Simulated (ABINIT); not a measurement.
# BiO (R3m) in ABINIT: settings compared

The runs below take BiO through single point, with PW91, WC.

All numbers are computed with ABINIT 10.8.3 (patched build); they aren't measurements. Logs are shortened: lines on timing, memory, paths and dates and some standing lists are left out, and cuts for length are marked. The log counts tension as positive stress, the text compression.

## Step 1: The structure

Symmetry: R3m, No. 160, trigonal system. Conventional cell: a = 4.000 Å, b = 4.000 Å, c = 9.367 Å, α = 90.00°, β = 90.00°, γ = 120.00°. Bi (site symmetry 3m) is surrounded by 4 O at 2.41 to 2.44 Å. Around O (site symmetry 3m) lie 4 Bi at 2.41 to 2.44 Å.

The cell comes from a database or a generator and needn't be the stable form of this composition.

## Step 2: Single point, PW91

File run.abi:

```
# Pseudopotentials
pp_dirpath "./"
pseudos "Bi.GGA_PBE-JTH.xml, O.GGA_PBE-JTH.xml"

# Structure
acell 3*1.0
rprim
     3.7792605227     2.1819570802     5.9003460906
    -3.7792605227     2.1819570802     5.9003460906
     0.0000000000    -4.3639141604     5.9003460906
ntypat 2
znucl 83 8
natom 2
typat 1 2
xred
     0.0072720000     0.0072720000     0.0072720000
     0.2677280000     0.2677280000     0.2677280000

# Plane-wave basis
ecut 28.0
pawecutdg 50.0
pawxcdev 0

# k points
kptopt 1
ngkpt 8 8 8
nshiftk 1
shiftk 0.0 0.0 0.0

# Exchange and correlation
ixc -109134

# Bands and occupations
nband 15
occopt 3
tsmear 0.00183747

# SCF cycle
nstep 100
tolvrs 1.0e-9

# Output
iomode 3
prtwf 0
prtden 0
prteig 0
prtebands 0
enunit 2
```

Potentials or basis: JTH PAW PBE v2.0.

Started as:

```
$ abinit run.abi > log 2>&1
```

run.abo:

```text
.Version 10.8.3 of ABINIT
 Symmetries : space group R3 m (#160); Bravais hR (rhombohedral)
================================================================================
 Values of the parameters that define the memory need of the present run
     intxc =       0    ionmov =       0      iscf =      17    lmnmax =      18
     lnmax =       6     mgfft =      36  mpssoang =       3    mqgrid =    3001
     natom =       2  nloc_mem =       2    nspden =       1   nspinor =       1
    nsppol =       1      nsym =       6    n1xccc =       1    ntypat =       2
    occopt =       3   xclevel =       2
       mpw =        2081          nfft =       46656          nkpt =          65
 PAW method is used; the additional fine FFT grid is defined by:
   mgfftf=        48    nfftf =    110592
================================================================================
================================================================================

--------------------------------------------------------------------------------
------------- Echo of variables that govern the present computation ------------
--------------------------------------------------------------------------------
 -outvars: echo values of preprocessed input variables --------
            acell      1.0000000000E+00  1.0000000000E+00  1.0000000000E+00 Bohr
              amu      2.08980370E+02  1.59994000E+01
             ecut      2.80000000E+01 Hartree
           enunit           2
                       outvar_i_n : Printing only first  50 k-points.
              ixc     -109134
                       outvar_i_n : Printing only first  50 k-points.
         kptrlatt        8    0    0      0    8    0      0    0    8
          kptrlen      5.87103157E+01
            natom           2
            nband          15
            ngfft          36      36      36
          ngfftdg          48      48      48
             nkpt          65
            nstep         100
             nsym           6
           ntypat           2
                       prtocc : prtvol=0, do not print more k-points.
           occopt           3
        pawecutdg      5.00000000E+01 Hartree
         pawxcdev           0
           prtden           0
        prtebands           0
           prteig           0
            prtwf           0
            rprim      3.7792605227E+00  2.1819570802E+00  5.9003460906E+00
                      -3.7792605227E+00  2.1819570802E+00  5.9003460906E+00
                       0.0000000000E+00 -4.3639141604E+00  5.9003460906E+00
          spgroup         160
           tolvrs      1.00000000E-09
           tsmear      1.83747000E-03 Hartree
            typat      1  2
           useylm           1
                       outvars : Printing only first  50 k-points.
           xangst     -2.2532492345E-19  1.4789576896E-18  6.8116722602E-02
                       5.4913325730E-17 -4.1939805946E-17  2.5078044429E+00
            xcart     -4.2580239466E-19  2.7948249852E-18  1.2872195031E-01
                       1.0377114629E-16 -7.9254747012E-17  4.7390635744E+00
             xred      7.2720000000E-03  7.2720000000E-03  7.2720000000E-03
                       2.6772800000E-01  2.6772800000E-01  2.6772800000E-01
            znucl       83.00000    8.00000

================================================================================

 chkinp: Checking input parameters for consistency.

================================================================================
== DATASET  1 ==================================================================

--- !DatasetInfo
iteration_state: {dtset: 1, }
dimensions: {natom: 2, nkpt: 65, mband: 15, nsppol: 1, nspinor: 1, nspden: 1, mpw: 2081, }
cutoff_energies: {ecut:  28.0, pawecutdg:  50.0, }
electrons: {nelect:   2.10000000E+01, charge:   0.00000000E+00, occopt:   3.00000000E+00, tsmear:   1.83747000E-03, }
meta: {optdriver: 0, ionmov: 0, optcell: 0, iscf: 17, paral_kgb: 0, }
...

 Real(R)+Recip(G) space primitive vectors, cartesian coordinates (Bohr,Bohr^-1):
 R(1)=  3.7792605  2.1819571  5.9003461  G(1)=  0.1323010  0.0763840  0.0564939
 R(2)= -3.7792605  2.1819571  5.9003461  G(2)= -0.1323010  0.0763840  0.0564939
 R(3)=  0.0000000 -4.3639142  5.9003461  G(3)=  0.0000000 -0.1527681  0.0564939
 Unit cell volume ucvol=  2.9193205E+02 bohr^3
 Angles (23,13,12)=  6.19909744E+01  6.19909744E+01  6.19909744E+01 degrees

 Coarse grid specifications (used for wave-functions):

 getcut: wavevector=  0.0000  0.0000  0.0000  ngfft=  36  36  36
         ecut(hartree)=     28.000   => boxcut(ratio)=   2.06064

 Fine grid specifications (used for densities):

 getcut: wavevector=  0.0000  0.0000  0.0000  ngfft=  48  48  48
         ecut(hartree)=     50.000   => boxcut(ratio)=   2.05504

--- Pseudopotential description ------------------------------------------------
- pspini: atom type   1  psp file is ./Bi.GGA_PBE-JTH.xml
 Pseudopotential format is: paw10
 basis_size (lnmax)=  6 (lmn_size= 18), orbitals=   0   0   1   1   2   2
 Spheres core radius: rc_sph= 2.41230754
 Shapefunction is BESSEL type: shapef(r,l)=aa(1,l)*jl(q(1,l)*r)+aa(2,l)*jl(q(2,l)*r)
 Radius for shape functions =  2.20555141
 Compensation charge density is not taken into account in XC energy/potential

- pspini: atom type   2  psp file is ./O.GGA_PBE-JTH.xml
 Pseudopotential format is: paw10
 basis_size (lnmax)=  4 (lmn_size=  8), orbitals=   0   0   1   1
 Spheres core radius: rc_sph= 1.41465230
 Shapefunction is SIN type: shapef(r)=[sin(pi*r/rshp)/(pi*r/rshp)]**2
 Radius for shape functions =  1.20231231
 Compensation charge density is not taken into account in XC energy/potential

   6.83680036E+02                                ecore*ucvol(ha*bohr**3)
--------------------------------------------------------------------------------

================================================================================

--- !BeginCycle
iteration_state: {dtset: 1, }
solver: {iscf: 17, nstep: 100, nline: 4, wfoptalg: 10, }
tolerances: {tolvrs: 1.00E-09, }
...

     iter   Etot(hartree)      deltaE(h)  residm     nres2
 ETOT  1  -85.397839919916    -8.540E+01 3.913E+01 3.092E+01
 ETOT  2  -88.725299356071    -3.327E+00 7.019E-01 2.081E+02
 ETOT  3  -88.474153248502     2.511E-01 1.963E-01 8.082E+01
 ETOT  4  -88.358020502741     1.161E-01 2.076E-01 7.642E+00
 ETOT  5  -88.377033546303    -1.901E-02 2.938E-02 1.024E+01
 ETOT  6  -88.379602900372    -2.569E-03 6.367E-03 1.172E+01
 ETOT  7  -88.367289026829     1.231E-02 1.133E-02 6.352E+00
 ETOT  8  -88.357450759208     9.838E-03 9.672E-03 5.177E-02
 ETOT  9  -88.358519857458    -1.069E-03 7.799E-03 2.858E-01
 ETOT 10  -88.357955666489     5.642E-04 1.050E-03 3.863E-03
 ETOT 11  -88.358009689987    -5.402E-05 5.476E-03 8.486E-03
 ETOT 12  -88.358010580558    -8.906E-07 1.458E-04 7.183E-03
 ETOT 13  -88.358005546880     5.034E-06 1.822E-04 1.544E-03
 ETOT 14  -88.358004467781     1.079E-06 1.277E-04 1.432E-04
 ETOT 15  -88.358004504609    -3.683E-08 1.145E-04 3.243E-05
 ETOT 16  -88.358004506849    -2.240E-09 2.722E-04 2.361E-05
 ETOT 17  -88.358004496831     1.002E-08 4.850E-05 4.043E-06
 ETOT 18  -88.358004494991     1.841E-09 1.522E-04 7.871E-08
 ETOT 19  -88.358004495201    -2.102E-10 3.334E-05 3.161E-08
 ETOT 20  -88.358004495188     1.236E-11 1.037E-04 2.049E-10

 At SCF step   20       nres2   =  2.05E-10 < tolvrs=  1.00E-09 =>converged.

 Cartesian components of stress tensor (hartree/bohr^3)
  sigma(1 1)=  1.61571216E-05  sigma(3 2)=  0.00000000E+00
  sigma(2 2)=  1.61571210E-05  sigma(3 1)=  0.00000000E+00
  sigma(3 3)=  1.54809377E-05  sigma(2 1)=  0.00000000E+00

--- !ResultsGS
iteration_state: {dtset: 1, }
comment   : Summary of ground state results
lattice_vectors:
- [  3.7792605,   2.1819571,   5.9003461, ]
- [ -3.7792605,   2.1819571,   5.9003461, ]
- [  0.0000000,  -4.3639142,   5.9003461, ]
lattice_lengths: [   7.33879,    7.33879,    7.33879, ]
lattice_angles: [ 61.991,  61.991,  61.991, ] # degrees, (23, 13, 12)
lattice_volume:   2.9193205E+02
convergence: {deltae:  1.236E-11, res2:  2.049E-10, residm:  1.037E-04, diffor: null, }
etotal    :  -8.83580045E+01
entropy   :   0.00000000E+00
fermie    :   2.47003513E-01
cartesian_stress_tensor: # hartree/bohr^3
- [  1.61571216E-05,   0.00000000E+00,   0.00000000E+00, ]
- [  0.00000000E+00,   1.61571210E-05,   0.00000000E+00, ]
- [  0.00000000E+00,   0.00000000E+00,   1.54809377E-05, ]
pressure_GPa:  -4.6873E-01
xred      :
- [  7.2720E-03,   7.2720E-03,   7.2720E-03, Bi]
- [  2.6773E-01,   2.6773E-01,   2.6773E-01,  O]
cartesian_forces: # hartree/bohr
- [  1.99774320E-20,  -1.50470167E-20,   2.80407395E-04, ]
- [ -1.99774320E-20,   1.50470167E-20,  -2.80407395E-04, ]
force_length_stats: {min:   2.80407395E-04, max:   2.80407395E-04, mean:   2.80407395E-04, }
...

 Integrated electronic density in atomic spheres:
 ------------------------------------------------
 Atom  Sphere_radius  Integrated_density
    1        2.41231         12.03666744
    2        1.41465          4.45189337

================================================================================

 ----iterations are completed or convergence reached----

 Mean square residual over all n,k,spin=   12.138E-08; max=  10.366E-05
 reduced coordinates (array xred) for    2 atoms
       0.007272000000      0.007272000000      0.007272000000
       0.267728000000      0.267728000000      0.267728000000
 rms dE/dt=  1.6564E-03; max dE/dt=  1.5743E-03; dE/dt below (all hartree)
    1      -0.001734720089     -0.001734720089     -0.001734720089
    2       0.001574281269      0.001574281269      0.001574281269

 cartesian coordinates (angstrom) at end:
    1     -0.00000000000000     0.00000000000000     0.06811672260217
    2      0.00000000000000    -0.00000000000000     2.50780444290885

 cartesian forces (hartree/bohr) at end:
    1      0.00000000000000    -0.00000000000000     0.00028040739540
    2     -0.00000000000000     0.00000000000000    -0.00028040739540
 frms,max,avg= 1.6189329E-04 2.8040740E-04   0.000E+00  0.000E+00  1.360E-05 h/b

 cartesian forces (eV/Angstrom) at end:
    1      0.00000000000000    -0.00000000000000     0.01441912801689
    2     -0.00000000000000     0.00000000000000    -0.01441912801689
 frms,max,avg= 8.3248874E-03 1.4419128E-02   0.000E+00  0.000E+00  6.991E-04 e/A
 length scales=  1.000000000000  1.000000000000  1.000000000000 bohr
              =  0.529177210544  0.529177210544  0.529177210544 angstroms
 Fermi (or HOMO) energy (hartree) =   0.24700   Average Vxc (hartree)=  -0.33968
 Eigenvalues (hartree) for nkpt=  65  k points:
 kpt#   1, nband= 15, wtk=  0.00195, kpt=  0.0000  0.0000  0.0000 (reduced coord)
  -0.63056   -0.63056   -0.62986   -0.62922   -0.62922   -0.47522   -0.13531    0.08621
   0.08621    0.09557    0.32253    0.32253    0.33344    0.44331    0.61328
      occupation numbers for kpt#   1
   2.00000    2.00000    2.00000    2.00000    2.00000    2.00000    2.00000    2.00000
   2.00000    2.00000    0.00000    0.00000    0.00000    0.00000    0.00000
 prteigrs : prtvol=0 or 1, do not print more k-points.

 Fermi (or HOMO) energy (eV) =   6.72131   Average Vxc (eV)=  -9.24307
 Eigenvalues (   eV  ) for nkpt=  65  k points:
 kpt#   1, nband= 15, wtk=  0.00195, kpt=  0.0000  0.0000  0.0000 (reduced coord)
 -17.15839  -17.15839  -17.13931  -17.12197  -17.12197  -12.93150   -3.68209    2.34580
   2.34580    2.60050    8.77656    8.77656    9.07329   12.06318   16.68812
 prteigrs : prtvol=0 or 1, do not print more k-points.

--- !EnergyTerms
iteration_state     : {dtset: 1, }
comment             : Components of total free energy in Hartree
kinetic             :  1.22037538290745E+01
hartree             :  2.43325334113028E+01
xc                  : -5.46737051118046E+00
Ewald energy        : -6.37006774538835E+01
psp_core            :  2.34191499190188E+00
local_psp           : -7.90798666004846E+01
PAW spherical_terms :  2.10121151704179E+01
internal            : -8.83575971628514E+01
'-kT*entropy'       : -4.07808427653872E-04
total_energy        : -8.83580049712791E+01
total_energy_eV     : -2.40434380119778E+03
...

--- !EnergyTermsDC
iteration_state     : {dtset: 1, }
comment             : '"Double-counting" decomposition of free energy'
band_energy         : -6.86314870761655E+00
Ewald energy        : -6.37006774538835E+01
psp_core            :  2.34191499190188E+00
xc_dc               : -2.31433142382169E+01
PAW spherical_terms :  3.00762872105435E+00
internal            : -8.83575966867607E+01
'-kT*entropy'       : -4.07808427653872E-04
total_energy_dc     : -8.83580044951884E+01
total_energy_dc_eV  : -2.40434378824270E+03
...

--- !EnergyTermsWithPAWCore
iteration_state     : {dtset: 1, }
comment             : 'Components of total free energy, including PAW core contributions'
Total energy        : -2.16081036057869E+04
Total energy DC     : -2.16081036053108E+04
Total energy (eV)   : -5.87986453260241E+05
Total energy DC (eV): -5.87986453247286E+05
...

 Cartesian components of stress tensor (hartree/bohr^3)
  sigma(1 1)=  1.61571216E-05  sigma(3 2)=  0.00000000E+00
  sigma(2 2)=  1.61571210E-05  sigma(3 1)=  0.00000000E+00
  sigma(3 3)=  1.54809377E-05  sigma(2 1)=  0.00000000E+00

-Cartesian components of stress tensor (GPa)         [Pressure= -4.6873E-01 GPa]
- sigma(1 1)=  4.75358930E-01  sigma(3 2)=  0.00000000E+00
- sigma(2 2)=  4.75358912E-01  sigma(3 1)=  0.00000000E+00
- sigma(3 3)=  4.55464913E-01  sigma(2 1)=  0.00000000E+00

== END DATASET(S) ==============================================================
================================================================================

 -outvars: echo values of variables after computation  --------
            acell      1.0000000000E+00  1.0000000000E+00  1.0000000000E+00 Bohr
           etotal     -8.8358004495E+01
            fcart      1.9977431983E-20 -1.5047016659E-20  2.8040739540E-04
                      -1.9977431983E-20  1.5047016659E-20 -2.8040739540E-04
            rprim      3.7792605227E+00  2.1819570802E+00  5.9003460906E+00
                      -3.7792605227E+00  2.1819570802E+00  5.9003460906E+00
                       0.0000000000E+00 -4.3639141604E+00  5.9003460906E+00
           strten      1.6157121619E-05  1.6157121019E-05  1.5480937747E-05
                       0.0000000000E+00  0.0000000000E+00  0.0000000000E+00
           xangst     -2.2532492345E-19  1.4789576896E-18  6.8116722602E-02
                       5.4913325730E-17 -4.1939805946E-17  2.5078044429E+00
             xred      7.2720000000E-03  7.2720000000E-03  7.2720000000E-03
                       2.6772800000E-01  2.6772800000E-01  2.6772800000E-01
 Calculation completed.
```

Run time: 1.8 min. Hardware: 1 thread of Arm Neoverse V1, shared host; peak memory 0.17 GiB.

Results:

```
Free energy                                           : -2404.3438 eV
Pressure                                              : -0.5 GPa
Largest force                                         : 0.014 eV/Å
Band gap on the k mesh                                : none (metal or under the smearing width)
Valence electrons inside the program's atomic spheres : Bi 12.04; O 4.45
```

Forces in eV/Å, atoms in the order of the input:
```
Bi   0.000  0.000  0.014
O    0.000  0.000 -0.014
```

Caveat: the PAW data sets were made with another functional, which shifts forces and pressure a little; spin-orbit coupling is left out, which moves the levels of the heavy elements; an odd number of electrons without spin polarisation forces a metal; a magnetic or distorted state may lie lower.

(Part 1 of 2 ends here.)
